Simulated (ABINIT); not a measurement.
Runs of ABINIT 10.8.3 (patched build) on TaF3. Symmetry: Pm-3m, No. 221, cubic system. Conventional cell: a = 3.901 Å, b = 3.901 Å, c = 3.901 Å, α = 90.00°, β = 90.00°, γ = 90.00°. Around Ta (site symmetry m-3m) lie 6 F at 1.95 Å. Around F (site symmetry 4/mmm) lie 2 Ta at 1.95 Å. 

```csv
task,level,potentials or basis,U,cutoff (eV),double counting (usepawu),fine-grid cutoff,gap on the mesh (eV),pressure (GPa)
band structure,PBEsol,PseudoDojo NC SR PBEsol v0.4.1 standard,-,1143,-,-,none,(a)
single point,LDA+U,JTH PAW PBE v2.0,Ta d U = 2 eV,626,1,1224.51 eV,none,(b)
single point,LDA+U,JTH PAW PBE v2.0,Ta d U = 6 eV,626,1,1224.51 eV,none,22.0
single point,LDA+U,JTH PAW PBE v2.0,Ta d U = 0 eV,626,1,1224.51 eV,none,15.4
single point,LDA+U,JTH PAW PBE v2.0,Ta d U = 4 eV,626,1,1224.51 eV,none,19.7
```

Alike in all rows: no spin polarisation; cell as given; k mesh 7 × 7 × 7; smearing fermi-dirac 0.05 eV.

Estimate the missing entries.

(a) 19.2; (b) 17.5.

Caveats: the PAW data sets were made with another functional, which shifts forces and pressure a little (some runs); U without spin polarisation on a metal has little footing (some runs).

A k mesh can miss the band edges, and the runs leave out spin-orbit coupling on Ta.

A gap of «none» marks a metal or a gap under the smearing width.

Not every run made on this cell is shown here.

Wall time of the runs with 4 atoms in the input: LDA+U single point (4 runs), 35 to 38 s each on one thread of Arm Neoverse V1; PBEsol band structure, 3.4 min on one thread of Arm Neoverse V2. Launch command: `abinit run.abi > log 2>&1`. The times give a sense of scale, and aren't a controlled comparison. The hosts were shared, so the times are rough.
